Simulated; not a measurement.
# TlSbTe2: equation of state

An exercise on one series of results from a longer session: the logs are not shown, and one member is left open.

Program: an electronic-structure code. Level of theory: DFT PBEsol, scalar-relativistic. These are calculated values, not measurements.

## The starting structure

The structure is trigonal, space group R-3m (No. 166). The conventional cell has a = 4.425 Å, b = 4.425 Å, c = 23.303 Å, α = 90.00°, β = 90.00°, γ = 120.00°. Around Tl (site symmetry -3m) lie 6 Te at 3.31 Å. Sb (site symmetry -3m) is surrounded by 6 Te at 3.11 Å. Te (site symmetry 3m) is surrounded by 3 Sb at 3.11 Å and 3 Tl at 3.31 Å.

As a file:

```cif
data_structure
_symmetry_space_group_name_H-M 'R-3m:H'
_symmetry_Int_Tables_number 166
_cell_length_a 4.4250
_cell_length_b 4.4250
_cell_length_c 23.3030
_cell_angle_alpha 90.000
_cell_angle_beta 90.000
_cell_angle_gamma 120.000
_cell_volume 395.16
loop_
_atom_site_label
_atom_site_type_symbol
_atom_site_symmetry_multiplicity
_atom_site_Wyckoff_symbol
_atom_site_fract_x
_atom_site_fract_y
_atom_site_fract_z
_atom_site_occupancy
Tl1 Tl 3 a 0.00000 0.00000 0.00000 1
Sb1 Sb 3 b 0.66667 0.33333 0.83333 1
Te1 Te 6 c 0.33333 0.66667 0.90967 1
```

The file gives the conventional cell by its symmetry; the runs use the cell typed in the input.

Atoms are numbered in the order of the input: Tl1, Sb2, Te3, Te4.

Set-up of the first run:

Contents of input.yaml:

```yaml
crystal:
  lattice:
    - [2.1825971706, 1.260123064, 7.6626886174]
    - [-2.1825971706, 1.260123064, 7.6626886174]
    - [0.0, -2.520246128, 7.6626886174]
  atoms:
    - { symbol: Tl, position: [0.0, 0.0, 0.0] }
    - { symbol: Sb, position: [0.5, 0.5, 0.5] }
    - { symbol: Te, position: [0.243, 0.243, 0.243] }
    - { symbol: Te, position: [0.757, 0.757, 0.757] }
kpoints:
  mp_grid: { grid: [9, 9, 9] }
  band_path:
    path:
      - [0.0, 0.0, 0.0]
      - [0.5, 0.5, 0.5]
      - [0.8153043056, 0.1846956944, 0.5]
      - [0.5, -0.1846956944, 0.1846956944]
      - [0.5, 0.0, 0.0]
      - [0.0, 0.0, 0.0]
      - [0.3423478472, -0.3423478472, 0.0]
      - [0.6576521528, 0.0, 0.3423478472]
      - [0.5, 0.0, 0.5]
    npoints: 5
scf:
  occupations: { method: fermi_dirac, width: 0.05 }
hamiltonian:
  xc: pbesol
  pseudopotentials: { kind: all_electron, lapw: { basis_error: 0.001 } }
output:
  forces: true
  stress: true
  eigenvalues: true
```

Started as:

```bash
$ dft run input.yaml --threads 1 --pin off --max-ram 4096MiB --backend cpu --events-out ev --progress --plain --runs-dir out
```

Among the steps run: Volume × 0.96, LAPW; Volume × 0.96, PAW; Volume × 0.96, crystal datasets; Volume × 0.99, LAPW; Volume × 0.99, PAW; Volume × 0.99, crystal datasets; Volume × 1.02, LAPW; Volume × 1.02, PAW; Volume × 1.02, crystal datasets; Volume × 1.06, LAPW; Volume × 1.06, PAW; Volume × 1.06, crystal datasets.

One table of the session follows, with a row left open; its other results are not shown here.

| method | volume (Å³/atom) | pressure (GPa) | largest force (eV/Å) |
| --- | --- | --- | --- |
| LAPW | 31.613 | 0.69 | 0.164 |
| LAPW | 32.600 | -0.68 | 0.273 |
| LAPW | 33.588 | -1.84 | 0.370 |
| LAPW | 34.905 | -3.11 | 0.484 |
| PAW | 31.613 | 0.68 | 0.166 |
| PAW | 32.600 | -0.70 | 0.274 |
| PAW | 33.588 | -1.86 | 0.372 |
| PAW | 34.905 | -3.12 | 0.485 |
| crystal datasets | 31.613 | 0.69 | 0.164 |
| crystal datasets | 32.600 | -0.69 | 0.273 |
| crystal datasets | 33.588 | ? | ? |
| crystal datasets | 34.905 | -3.11 | 0.484 |

Estimate the missing values for crystal datasets, 33.588.

The run gave: pressure (GPa): -1.85; largest force (eV/Å): 0.370. In the column «pressure (GPa)» it lies between PAW, 33.588 (-1.86) and LAPW, 33.588 (-1.84).

Caveats from the session: Shape and positions are held, so a fully relaxed modulus can be lower. Warnings in the runs' records: gradients without spin orbit, crystal datasets made.

Run times: 12 timed runs behind this (inputs of 4 atoms) needed 26 s to 2.5 min of wall time each (median 33 s), on one thread of Arm Neoverse V1. The hosts were shared, and the program was a development build.
